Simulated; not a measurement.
MgF2:

```
CELL_PARAMETERS angstrom
3.24485 0.00000 0.00000
0.00000 1.41536 3.49563
0.00000 -1.41536 3.49563
ATOMIC_POSITIONS crystal
Mg 0.50000 0.98712 0.98712
F 0.50000 0.70012 0.70012
F 0.00000 0.43776 0.43776
```

The cell comes from a database or a generator and needn't be the stable form of this composition.

Program: an electronic-structure code. Alike in all runs: task single point; level HSE06 form with a typed share of exact exchange; potentials or basis built-in PAW; no spin polarisation; cell as given; k mesh 4 × 5 × 5; cutoff (eV) 420; smearing fermi-dirac 0.05 eV; the mesh is coarse, so values aren't converged.

Question: Order these runs on this cell by their pressure, lowest first.
A. share of exact exchange 0.15
B. share of exact exchange 0.5
C. share of exact exchange 0.3

Answer: B (-7.4 GPa), C (-4.5 GPa), A (-2.2 GPa).

Caveats: all runs use coarse meshes; the PAW data sets come from PBE, with cores solved anew for the run's functional, which leaves a small shift of forces and pressure; the thresholds are loose for stress.

Time and hardware: 3 timed runs behind this (inputs of 3 atoms) needed 7.2 to 9 s of wall time each, on 2 threads of Intel Xeon 6975P-C (Granite Rapids). The hosts were shared, and the program was a development build.
